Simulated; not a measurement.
Runs of the program on HfN. The structure is cubic, space group Fm-3m (No. 225). The conventional cell has a = 4.512 Å, b = 4.512 Å, c = 4.512 Å, α = 90.00°, β = 90.00°, γ = 90.00°. Hf (site symmetry m-3m) has 6 N at 2.26 Å as nearest neighbours. N (site symmetry m-3m) is surrounded by 6 Hf at 2.26 Å.

```tsv
task	level	cell	cutoff (eV)	basis error allowed	gap on the mesh (eV)	pressure (GPa)
band structure	r2SCAN	as given	344	0.001 eV/atom	-	(a)
band structure	LDA	as given	343	0.001 eV/atom	-	-8.2
single point	PBEsol	as given	343	0.001 eV/atom	none	-1.9
band structure	PBEsol	as given	343	0.001 eV/atom	-	-1.9
single point	PBEsol	atoms moved at random, drawn with an rms of 0.05 Å	383	0.001 eV/atom	none	0.0
```

Alike in all rows: potentials or basis all-electron LAPW, scalar-relativistic; no spin polarisation; k mesh 10 × 10 × 10; smearing fermi-dirac 0.05 eV.

**Question.** Fill in the values left out.

**Answer.** (a) 2.6.

Caveats: spin-orbit coupling is left out, which moves the levels of the heavy elements (some runs).

A k mesh can miss the band edges, and the runs leave out spin-orbit coupling on Hf.

A gap of «none» marks a metal or a gap under the smearing width.

The runs don't all hold the same shells in valence.

Runs at the PBE level aren't shown here.

Wall times with 2 atoms in the input: LDA band structure, 11 s; r2SCAN band structure, 15 s; PBEsol band structure, 17 s; PBEsol single point (2 runs), 11 s to 3.9 min each. They ran on one thread of various Arm Neoverse and Intel Xeon processors. The times give a sense of scale, and aren't a controlled comparison. The hosts were shared with other jobs. The program was a development build.
